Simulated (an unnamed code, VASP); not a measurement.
# TaS2: VASP beside the unnamed code

File INCAR:

```
SYSTEM = TaS2
  PREC = Accurate
  ENCUT = 520
  EDIFF = 1E-6
  ISMEAR = 0
  SIGMA = 0.05
  LREAL = .FALSE.
  LASPH = .TRUE.
  NELM = 150
  ALGO = Fast
  ISIF = 2
  LWAVE = .FALSE.
  LCHARG = .FALSE.
  ISPIN = 2
  MAGMOM = 1 1 0 0 0 0
  LORBIT = 11
  LMAXMIX = 4
  LDAU = .TRUE.
  LDAUTYPE = 1
  LDAUL = 2 -1
  LDAUU = 4 0
  LDAUJ = 0.9 0
  LDAUPRINT = 1
  NBANDS = 36
```

The input KPOINTS:

```
Automatic mesh
0
G
  7 7 2
  0 0 0
```

Contents of POSCAR:

```
TaS2
1.0
    3.3140005200      0.0000000000      0.0000000000
   -1.6570002600      2.8700086400      0.0000000000
    0.0000000000      0.0000000000     12.0969990500
Ta S
2 4
Direct
    0.0000000000      0.0000000000      0.2500000000
    0.0000000000      0.0000000000      0.7500000000
    0.3333333333      0.6666666667      0.1212000000
    0.6666666667      0.3333333333      0.6212000000
    0.3333333333      0.6666666667      0.3788000000
    0.6666666667      0.3333333333      0.8788000000
```

Input for the unnamed code:

```yaml
crystal:
  lattice:
    - [3.31400052, 0.0, 0.0]
    - [-1.65700026, 2.87000864, 0.0]
    - [0.0, 0.0, 12.09699905]
  atoms:
    - { symbol: Ta, position: [0.0, 0.0, 0.25], spin: 1.0 }
    - { symbol: Ta, position: [0.0, 0.0, 0.75], spin: 1.0 }
    - { symbol: S, position: [0.3333333333, 0.6666666667, 0.1212] }
    - { symbol: S, position: [0.6666666667, 0.3333333333, 0.6212] }
    - { symbol: S, position: [0.3333333333, 0.6666666667, 0.3788] }
    - { symbol: S, position: [0.6666666667, 0.3333333333, 0.8788] }
basis:
  ecutwfc: 420
  ecutrho_ratio: 4
kpoints:
  mp_grid: { grid: [7, 7, 2] }
hamiltonian:
  xc: lda
  hubbard:
    sites:
      - { site: 0, l: d, u: 4.0, j: 0.9 }
      - { site: 1, l: d, u: 4.0, j: 0.9 }
scf:
  occupations: { method: gaussian, width: 0.05 }
  lower_state_search: "off"
  max_iter: 150
output:
  forces: true
  stress: true
  eigenvalues: true
  populations: true
  hubbard: { sites: [{ site: 0, l: d }, { site: 1, l: d }] }
magnetization:
  spin_polarized: true
```

Alike in both runs: task single point; functional LDA; k mesh 7 × 7 × 2; occupations gaussian, width 0.05 eV; collinear spin; Hubbard terms Ta d U = 4.0 eV, J = 0.9 eV.

```csv
,VASP,unnamed code
version,VASP 6.6.1,unnamed code
potentials or method,"VASP PAW LDA potentials, release 64 (Ta_pv, S)","scalar-relativistic, plane waves, PAW"
plane-wave cutoff (eV),520,420
valence electrons in the cell,46,50
```

```csv
,VASP,unnamed code,unnamed code less VASP
gap on the k mesh at the Fermi level (eV),none,none,-
pressure (GPa),-0.7,-1.4,-0.65
largest component of the traceless stress (GPa),0.22,0.23,+0.008
rms of the force components (eV/Å),0.036,0.045,+0.0091
net moment per atom (μB),0.00,0.30,+0.300
size of the moment on the site where the two differ most (μB),0.00,0.44,+0.437
```

The net moments differ so much that the two runs ended in different magnetic states, which moves the other rows too. Site moments also hang on the region over which each program counts them. The programs project onto different local orbitals, so the same U acts differently. Atom by atom the forces differ by 0.082 eV/Å (rms over components). A gap of «none» marks a metal or a gap that the smearing closes. The two sets of potentials don't hold the same shells in valence. The unnamed code warned: «filled_band_counts_differ_across_k_points».

The runs have no spin-orbit coupling, so splittings on Ta are missing. The state reached can hang on the start; a lower one may exist.

Run times:

|  | VASP | unnamed code |
| --- | --- | --- |
| wall time | not given | 4.5 s |
| run on | 1 core | 4 threads |
| processor | Intel Xeon Platinum 8375C (Ice Lake) | Arm Neoverse V1 |
| launch command | `mpirun -np 1 vasp_std > vasp.out` | `dft run input.yaml --threads 4 --pin off --max-ram 6144MiB --backend cpu --events-out ev --progress --plain --runs-dir out` |

Each time is that of a single run on a host shared with other jobs, which can slow it. A run may also have computed things that aren't shown. The unnamed code was a development build.
